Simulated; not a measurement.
# ZrO2 (Pnma): equation of state, part 2 of 2

The steps go on from the part before.

### 4 Single point, PBE, 11.71 Å³/atom (volume scaled by 0.98)

File input.yaml:

```yaml
crystal:
  lattice:
    - [7.614640297, 0.0, 0.0]
    - [0.0, 3.4246486303, 0.0]
    - [0.0, 0.0, 5.3894242467]
  atoms:
    - { symbol: Zr, position: [0.1695677, 0.75, 0.85604599] }
    - { symbol: Zr, position: [0.6695677, 0.75, 0.64395401] }
    - { symbol: Zr, position: [0.3304323, 0.25, 0.35604599] }
    - { symbol: Zr, position: [0.8304323, 0.25, 0.14395401] }
    - { symbol: O, position: [0.89001977, 0.75, 0.89155425] }
    - { symbol: O, position: [0.64336367, 0.25, 0.86905084] }
    - { symbol: O, position: [0.14336367, 0.25, 0.63094916] }
    - { symbol: O, position: [0.39001977, 0.75, 0.60844575] }
    - { symbol: O, position: [0.60998023, 0.25, 0.39155425] }
    - { symbol: O, position: [0.85663633, 0.75, 0.36905084] }
    - { symbol: O, position: [0.35663633, 0.75, 0.13094916] }
    - { symbol: O, position: [0.10998023, 0.25, 0.10844575] }
hamiltonian:
  xc: pbe
  pseudopotentials: { kind: paw }
kpoints:
  mp_grid: { grid: [4, 8, 5] }
scf:
  occupations: { method: fermi_dirac, width: 0.05 }
output:
  forces: true
  stress: true
  eigenvalues: true
```

Command:

```
dft run input.yaml --threads 4 --pin off --max-ram 11264MiB --backend cpu --events-out ev --progress --plain --runs-dir out
```

Run time: 5.1 s. Hardware: 4 threads of Arm Neoverse V2, shared host; peak memory 0.68 GiB.

The run converged. Its results:

```yaml
Free_energy: -21295.7500 eV
Pressure: 8.2 GPa
Largest_force: 0.291 eV/Å
Band_gap_on_the_k_mesh: 4.22 eV, indirect (least direct gap 4.42 eV)
```

Caveat: odd divisions of the mesh miss points on the zone boundary, where band edges often lie, so the gap on the mesh can be too wide; the pressure holds a Pulay correction of +0.7 GPa for the finite cutoff.

### 5 Single point, PBE, 11.95 Å³/atom

Changes to input.yaml since step 4:

```diff
@@ -2,5 +2,5 @@
   lattice:
-    - [7.614640297, 0.0, 0.0]
-    - [0.0, 3.4246486303, 0.0]
-    - [0.0, 0.0, 5.3894242467]
+    - [7.66609213, 0.0, 0.0]
+    - [0.0, 3.44778885, 0.0]
+    - [0.0, 0.0, 5.42584038]
   atoms:
```

Potentials or basis: built-in PAW.

Command:

```
dft run input.yaml --threads 4 --pin off --max-ram 11264MiB --backend cpu --events-out ev --progress --plain --runs-dir out
```

The program printed:

```text
Warning: RAYON_NUM_THREADS=4 ignored (pool sized by the plan → 4); use --threads N
Engine: dft, aarch64-unknown-linux-gnu
Pseudopotentials: kind: paw
Pseudopotential: Zr, paw, valence charge 12, recommended cutoff 420 eV (normal), Zr.paw
Pseudopotential: O, paw, valence charge 6, recommended cutoff 420 eV (normal), O.paw
Functional definition: PBE
[... 64 lines left out ...]
--- Stress (GPa, compression-positive) ---
        3.552180      -0.000000      -0.000000
       -0.000000       3.320645       0.000000
       -0.000000       0.000000       3.090182
  P = ⅓ Tr σ = 3.3210 GPa (33.210 kbar)
--- Band table (eV; the first three rows and the last of 45) ---
  k-point 0: bands = ["-37.3496", "-37.3231", "-37.2891", "-37.2714", "-16.0111", "-15.9436", "-15.6903", "-15.5279", "-15.5041", "-15.3460", "-15.2912", "-15.2888", "-15.2311", "-15.2073", "-15.1946", "-15.1611", "-7.3770", "-6.5558", "-6.2780", "-5.9374", "-5.8008", "-5.6860", "-5.4573", "-5.3584", "5.3560", "5.4731", "5.7189", "5.8287", "6.0571", "6.0886", "6.1276", "6.9446", "7.5752", "7.7351", "7.8002", "7.8454", "7.8988", "8.0769", "8.2566", "8.5677", "9.1001", "9.2735", "9.2854", "9.4523", "9.4749", "9.4765", "9.4961", "9.7636", "14.1781", "14.6097", "14.6702", "14.8647", "14.9659", "14.9872", "15.7511", "16.1216", "16.5415", "16.6217"]
  k-point 1: bands = ["-37.3439", "-37.3181", "-37.2949", "-37.2763", "-15.9955", "-15.8841", "-15.6522", "-15.6381", "-15.4505", "-15.3329", "-15.2974", "-15.2845", "-15.2769", "-15.2207", "-15.2069", "-15.1736", "-7.2431", "-6.5246", "-6.3148", "-6.0378", "-5.7981", "-5.6300", "-5.6102", "-5.3024", "5.3500", "5.8048", "5.9407", "5.9428", "6.0979", "6.1426", "6.2223", "6.8268", "7.3578", "7.5144", "7.5507", "7.5709", "8.0094", "8.2123", "8.4743", "8.6261", "8.9856", "9.0162", "9.0845", "9.3636", "9.4982", "9.5130", "9.5391", "9.6812", "14.3539", "14.5858", "14.5926", "14.9498", "15.0046", "15.0636", "15.5865", "16.0593", "16.4035", "16.6724"]
  k-point 2: bands = ["-37.3289", "-37.3102", "-37.3052", "-37.2892", "-15.9272", "-15.8034", "-15.7342", "-15.5487", "-15.5150", "-15.3906", "-15.2984", "-15.2686", "-15.2555", "-15.2461", "-15.2453", "-15.2058", "-6.8972", "-6.5035", "-6.4269", "-6.2666", "-5.7984", "-5.7542", "-5.4845", "-5.3463", "5.5915", "5.9284", "6.2711", "6.3038", "6.4148", "6.4923", "6.5547", "6.6758", "6.7700", "6.8873", "7.2747", "7.3618", "8.1704", "8.1799", "8.2673", "8.4864", "8.7066", "8.8391", "9.2101", "9.2692", "9.4331", "9.5558", "9.5717", "9.6027", "14.5280", "14.5334", "14.7568", "15.1123", "15.1806", "15.1922", "15.2583", "15.8500", "16.0336", "16.1913"]
  k-point 44: bands = ["-37.2822", "-37.2822", "-37.2822", "-37.2822", "-15.9457", "-15.9457", "-15.9457", "-15.9457", "-15.4549", "-15.4549", "-15.4549", "-15.4549", "-15.3111", "-15.3111", "-15.3111", "-15.3111", "-6.2807", "-6.2807", "-6.2807", "-6.2807", "-5.5614", "-5.5614", "-5.5614", "-5.5614", "6.0368", "6.0368", "6.0368", "6.0368", "6.4979", "6.4979", "6.4979", "6.4979", "7.8512", "7.8512", "7.8512", "7.8512", "8.2458", "8.2458", "8.2458", "8.2458", "8.7258", "8.7258", "8.7258", "8.7258", "9.6224", "9.6224", "9.6224", "9.6224", "14.7361", "14.7361", "14.7361", "14.7361", "15.7169", "15.7169", "15.7169", "15.7169", "16.7925", "16.7925"]
```

Run time: 5.1 s. Hardware: 4 threads of Arm Neoverse V2, shared host; peak memory 0.69 GiB.

What came out:

```
Free energy            : -21295.8521 eV
Pressure               : 3.3 GPa
Largest force          : 0.083 eV/Å
Band gap on the k mesh : 4.15 eV, indirect (least direct gap 4.35 eV)
```

Caveat: odd divisions of the mesh miss points on the zone boundary, where band edges often lie, so the gap on the mesh can be too wide; the pressure holds a Pulay correction of +0.7 GPa for the finite cutoff.

### 6 Single point, PBE, 12.19 Å³/atom (volume scaled by 1.02)

Changes to input.yaml since step 5:

```diff
@@ -2,5 +2,5 @@
   lattice:
-    - [7.66609213, 0.0, 0.0]
-    - [0.0, 3.44778885, 0.0]
-    - [0.0, 0.0, 5.42584038]
+    - [7.7168624316, 0.0, 0.0]
+    - [0.0, 3.4706225542, 0.0]
+    - [0.0, 0.0, 5.461774145]
   atoms:
```

Potentials or basis: built-in PAW.

Command:

```
dft run input.yaml --threads 4 --pin off --max-ram 11264MiB --backend cpu --events-out ev --progress --plain --runs-dir out
```

Run time: 5.3 s. Hardware: 4 threads of Arm Neoverse V2, shared host; peak memory 0.69 GiB.

It converged, with:

```yaml
Free_energy: -21295.8718 eV
Pressure: -1.1 GPa
Largest_force: 0.124 eV/Å
Band_gap_on_the_k_mesh: 4.07 eV, indirect (least direct gap 4.28 eV)
```

Caveat: odd divisions of the mesh miss points on the zone boundary, where band edges often lie, so the gap on the mesh can be too wide; the pressure holds a Pulay correction of +0.6 GPa for the finite cutoff.

### 7 Single point, PBE, 12.43 Å³/atom (volume scaled by 1.04)

Changes to input.yaml since step 6:

```diff
@@ -2,5 +2,5 @@
   lattice:
-    - [7.7168624316, 0.0, 0.0]
-    - [0.0, 3.4706225542, 0.0]
-    - [0.0, 0.0, 5.461774145]
+    - [7.7669733321, 0.0, 0.0]
+    - [0.0, 3.4931596958, 0.0]
+    - [0.0, 0.0, 5.4972412046]
   atoms:
@@ -29 +29,5 @@
   eigenvalues: true
+  write_density: true
+  write_potential: true
+  elf: true
+  volumetric_format: npy
```

Command:

```
dft run input.yaml --threads 4 --pin off --max-ram 11264MiB --backend cpu --events-out ev --progress --plain --runs-dir out
```

Run time: 7.4 s. Hardware: 4 threads of Arm Neoverse V2, shared host; peak memory 0.71 GiB.

Results (log left out):

```yaml
Free_energy: -21295.8171 eV
Pressure: -5.0 GPa
Largest_force: 0.304 eV/Å
Band_gap_on_the_k_mesh: 4.00 eV, indirect (least direct gap 4.21 eV)
```

Caveat: odd divisions of the mesh miss points on the zone boundary, where band edges often lie, so the gap on the mesh can be too wide; the pressure holds a Pulay correction of +0.6 GPa for the finite cutoff.

### 8 Single point, PBE, 12.67 Å³/atom (volume scaled by 1.06)

Changes to input.yaml since step 7:

```diff
@@ -2,5 +2,5 @@
   lattice:
-    - [7.7669733321, 0.0, 0.0]
-    - [0.0, 3.4931596958, 0.0]
-    - [0.0, 0.0, 5.4972412046]
+    - [7.8164458336, 0.0, 0.0]
+    - [0.0, 3.5154097205, 0.0]
+    - [0.0, 0.0, 5.5322564239]
   atoms:
```

Command:

```
dft run input.yaml --threads 4 --pin off --max-ram 11264MiB --backend cpu --events-out ev --progress --plain --runs-dir out
```

Run time: 7.6 s. Hardware: 4 threads of Arm Neoverse V2, shared host; peak memory 0.7 GiB.

Results (log left out):

| Property | Result |
| --- | --- |
| Free energy | -21295.6951 eV |
| Pressure | -8.6 GPa |
| Largest force | 0.473 eV/Å |
| Band gap on the k mesh | 3.93 eV, indirect (least direct gap 4.14 eV) |

Caveat: odd divisions of the mesh miss points on the zone boundary, where band edges often lie, so the gap on the mesh can be too wide; the pressure holds a Pulay correction of +0.6 GPa for the finite cutoff.

### 9 Equation of state, PBE

Potentials or basis: built-in PAW.

No new run: the results of the series are fitted here.

What came out:

```
Equilibrium volume                        : 12.13 Å³/atom
Bulk modulus at fixed shape and positions : 216 GPa
Pressure derivative of the bulk modulus   : 4.2
```

Energy against volume, from the lowest point:
```csv
volume (Å³/atom),energy (meV/atom)
11.234,50.86
11.473,26.28
11.712,10.15
11.951,1.64
12.190,0.00
12.429,4.55
12.668,14.72
```

Caveat: the cell was scaled at fixed shape and fractional positions, which overstates the stiffness of a crystal with free parameters, most of all of layers and chains.
